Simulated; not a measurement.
The system is TlCl.

```
CELL_PARAMETERS angstrom
3.83400 0.00000 0.00000
0.00000 3.83400 0.00000
0.00000 0.00000 3.83400
ATOMIC_POSITIONS crystal
Tl 0.00000 0.00000 0.00000
Cl 0.50000 0.50000 0.50000
```

Base run:

```yaml
Program: an electronic-structure code
Functional: PBE
Potentials_or_basis: all-electron LAPW, scalar-relativistic
Cutoff: 146 eV (chosen from the basis error)
Basis_error_allowed: 0.001 eV/atom
k_mesh: 7 × 7 × 7
Occupations: fermi-dirac, width 0.05 eV
Spin: no spin polarisation
```

Its results: pressure 1.3 GPa.

**Question.** The run is repeated on the same cell with these changes: functional from PBE to r2SCAN. What comes out?

**Answer.** Pressure 0.1 GPa.

Timing: of two timed runs behind this, the shorter took 2 s of wall time and the longer 10 s, on one thread of AMD EPYC 9R45 (Zen 5) or Arm Neoverse V2. Shared hosts; development build.
